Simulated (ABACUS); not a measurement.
**In2Au: single point with PBEsol**

Crystal: In2Au.

```
CELL_PARAMETERS angstrom
0.00000 3.25100 3.25100
3.25100 0.00000 3.25100
3.25100 3.25100 0.00000
ATOMIC_POSITIONS crystal
Au 0.00389 0.00091 0.00523
In 0.74586 0.76692 0.74281
In 0.24729 0.24960 0.23844
```

The cell isn't the ideal one: atoms moved at random, drawn with an rms of 0.05 Å.

```yaml
Program: ABACUS 3.10.1
Task: single point
Functional: PBEsol
Potentials_or_basis: PseudoDojo NC SR 0.4.1 PBEsol standard
Cutoff: 1034 eV
Density_cutoff: 4136 eV
Basis: plane waves
k_mesh: 7 × 7 × 7
Occupations: fermi-dirac, width 0.05 eV
Spin: no spin polarisation
Radial_cutoff_of_the_potentials_pseudo_rcut: 7 bohr
SCF_threshold_on_the_density: 1e-08
Max_SCF_steps: 100
Eigensolver: dav
Mixing: broyden
Mixing_share: 0.7
Symmetry_key: 1
Bands: 28
```

```json
{
  "Pressure": "2.0 GPa",
  "Largest force": "0.514 eV/Å",
  "Band gap on the k mesh": "none (metal or under the smearing width)"
}
```

Forces on the atoms (eV/Å):
```
Au  -0.200 -0.469 -0.069
In  -0.117  0.186 -0.148
In   0.317  0.283  0.217
```

Stress tensor (GPa, compression positive):
```
2.06 0.76 0.16
0.76 1.83 0.89
0.16 0.89 2.04
```

Levels at points of the mesh, in eV from the Fermi level:
```
           k point  band 19  band 20  band 21  band 22  band 23  band 24  band 25
(0.00, 0.00, 0.00)    -4.81    -4.81     0.25     3.01     3.02     3.08     3.58
```

It took 86 s on 4 MPI ranks on Intel(R) Xeon(R) 6975P-C (Granite Rapids), with other jobs on the host, peak memory 0.92 GiB a rank.

The run has no spin-orbit coupling, so splittings on Au are missing.
